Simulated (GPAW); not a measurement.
The system is AlAs.

```
As Al
1.0
     0.00000    2.83040    2.83040
     2.83040    0.00000    2.83040
     2.83040    2.83040    0.00000
As Al
1 1
Direct
  0.75000 0.75000 0.75000
  0.00000 0.00000 0.00000
```

Base run:

| Quantity | Value |
| --- | --- |
| Program | GPAW 26.7.0 |
| Functional | LDA |
| Potentials or basis | PAW data sets generated in the run's folder for this functional |
| Cutoff | 600 eV |
| Basis | pw |
| k mesh | 8 × 8 × 8 |
| Occupations | fermi-dirac, width 0.05 eV |
| Spin | no spin polarisation |

Its results: band gap on the k mesh 1.34 eV, indirect (least direct gap 1.87 eV); pressure -1.0 GPa.

Question: The run is repeated on the same cell with these changes: potentials or basis from PAW data sets generated in the run's folder for this functional to the program's PAW data sets (release 1.2.1) made for this functional; cutoff from 600 eV to 450 eV; k mesh from 8 × 8 × 8 to 7 × 7 × 7. What comes out?

Answer: Band gap on the k mesh 1.45 eV, indirect (least direct gap 1.87 eV); pressure -1.0 GPa.

Caveats: the cutoff is short for stress and forces, so pressures can be off by a GPa or more (some runs); an odd mesh through Γ misses points on the zone boundary, where band edges often lie (some runs).

Time and hardware: of two timed runs behind this (inputs of 2 atoms), the shorter needed 4.3 s of wall time and the longer 88 s, on one thread of Arm Neoverse V1. Among them: LDA single point, 4.3 s. The hosts were shared with other jobs, which can slow a run.
